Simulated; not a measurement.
An 8-atom cell of VAg3O4 from a published structure, relaxed with r2SCAN. The symmetry is I-42m (No. 121, tetragonal); conventional cell a = 4.974 Å, c = 9.808 Å, 15.17 Å³ an atom. Around V lie 4 O at 1.72 Å; around Ag lie 4 O at 2.33 Å; around Ag lie 4 O at 2.31 Å; around O lie 1 V at 1.72 Å and 3 Ag at 2.31–2.33 Å.

```cif
data_structure
_symmetry_space_group_name_H-M 'I-42m'
_symmetry_Int_Tables_number 121
_cell_length_a 4.9742
_cell_length_b 4.9742
_cell_length_c 9.8075
_cell_angle_alpha 90.000
_cell_angle_beta 90.000
_cell_angle_gamma 90.000
_cell_volume 242.67
loop_
_atom_site_label
_atom_site_type_symbol
_atom_site_symmetry_multiplicity
_atom_site_Wyckoff_symbol
_atom_site_fract_x
_atom_site_fract_y
_atom_site_fract_z
_atom_site_occupancy
V1 V 2 a 0.00000 0.00000 0.00000 1
Ag1 Ag 2 b 0.50000 0.50000 0.00000 1
Ag2 Ag 4 d 0.50000 0.00000 0.25000 1
O1 O 8 i 0.29968 0.70032 0.39886 1
```

The questions ask for values computed with an electronic-structure code on this geometry. Computed at 0 K without zero-point motion; no magnetic order is allowed.

Given (8×8×8 mesh): With PBE the valence top lies at S₀–Γ (0.30 of the way from S₀) and the conduction bottom at Γ, 0.53 eV higher; the smallest vertical gap, at Γ, is 0.79 eV.

Q: How does the gap change from PBE to PBE+SOC (8×8×8)?

A: PBE+SOC gives an indirect gap of 0.50 eV, from S₀–Γ (0.27 of the way from S₀) to Γ; the least direct gap is 0.75 eV at Γ. The gap differs by -0.03 eV from PBE's.

Q: Estimate the gap with r2SCAN on 8×8×8.

A: With r2SCAN the valence top lies at S₀–Γ (0.27 of the way from S₀) and the conduction bottom at Γ, 0.86 eV higher; the smallest vertical gap, at Γ, is 1.13 eV. The gap differs by +0.33 eV from PBE's.

Q: How does the gap change from PBE to HSE06 (4×4×4)?

A: The HSE06 gap is indirect, 2.02 eV (S₀–Γ (0.27 of the way from S₀) to Γ), below the direct gap of 2.35 eV at Γ. The gap differs by +1.49 eV from PBE's.

Q: How does the gap change from PBE to PBE0 (4×4×4)?

A: With PBE0 the valence top lies at S₀–Γ (0.27 of the way from S₀) and the conduction bottom at Γ, 2.75 eV higher; the smallest vertical gap, at Γ, is 3.10 eV. The gap differs by +2.22 eV from PBE's.

Only the levels marked +SOC include spin-orbit coupling.

Where an edge lies off the special points, it is a point of the mesh or the k point where a search put PBE's edge or least direct gap, reused for the other functionals, whose own edges may lie a little apart; PBE's own value is read along its path and can be a few hundredths of an eV high.

The meshes of the hybrids are coarse, so their gaps aren't converged to the digits shown.

Cost: 7 timed runs behind this (inputs of 8 atoms) took 9.7 to 70 s of wall time each (median 49 s), on 2 threads of AMD EPYC 7R13 (Zen 3), plus one NVIDIA H100 GPU for 3 of the runs. For example: PBE band structure, 25 s on 2 threads; r2SCAN single point, 31 s on 2 threads; PBE relaxation, 49 s on 2 threads; HSE06 single point, 57 s on one NVIDIA H100 GPU, with 2 threads; r2SCAN relaxation, 58 s on 2 threads; PBE0 single point, 70 s on one NVIDIA H100 GPU, with 2 threads. Each time covers all that its run computed. The hosts were shared with other jobs. The program was a development build.
